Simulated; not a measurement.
# A series in volume scale on GaIr

Periodic Kohn-Sham DFT of a crystal at fixed atoms, scaled to volume_scale times the given cell; pressure positive in compression, energy less spherical unpolarised free atoms, largest_vzz the field gradient of largest size among the nuclei. The results are calculated, by an electronic-structure code.

The cell before it is scaled or strained (space group Pm-3m, No. 221):
```
CELL_PARAMETERS angstrom
3.00400 0.00000 0.00000
0.00000 3.00400 0.00000
0.00000 0.00000 3.00400
ATOMIC_POSITIONS crystal
Ga 0.00000 0.00000 0.00000
Ir 0.50000 0.50000 0.50000
```

Settings of every row: method frozen-core PAW; functional PBE; relativity scalar; k mesh 11x11x11; filling fermi-dirac; smearing width 0.08 eV; wave cutoff 420 eV; paw set soft_2.

Atom start moment: 0 on all atoms.

Limits: no spin-orbit coupling on heavy atoms.

| row | volume scale | V (Å³/atom) | pressure (GPa) |
| --- | --- | --- | --- |
| 1 | 0.96 | 13.012 | 25.482 |
| 2 | 0.98 | 13.283 | 18.856 |
| 3 | 1 | 13.554 | ? |
| 4 | 1.02 | 13.825 | 7.665 |
| 5 | 1.04 | 14.096 | 2.958 |

Question: what pressure should row 3 give?

Worked fit of pressure. Take u = (V_r/V)^(2/3) − 1 with V_r = 13.554 Å³ an atom, which is twice the finite (Eulerian) strain; such expansions in the strain, on which the Birch-Murnaghan equation of state is built, carry the rest volume and the bulk modulus. The shown rows have u = 0.02758, 0.01356, -0.01311, -0.0258. Least squares give pressure = 12.9396 + 419.561 × u + 1272.2 × u² GPa; a straight line predicts inner rows, each left out in turn, worse (root mean square 0.52 against 0.018 GPa). The rows lie off it by 0.003, -0.007, 0.007, -0.004 (root mean square 0.0055 GPa). The withheld row has u = 0, so the fit gives 12.9396 + 419.561 × (0) + 1272.2 × (0)² = 12.940 GPa.

The calculation gave 12.943 GPa. The fit lies 0.003 GPa (0.013 % of the column's range) below it; its largest miss of a shown row is 0.007 GPa.

Timing: 5 timed runs behind this (inputs of 2 atoms) took 3.2 to 16 s of wall time each (median 3.3 s), on one thread (processor not recorded). The program was a development build.
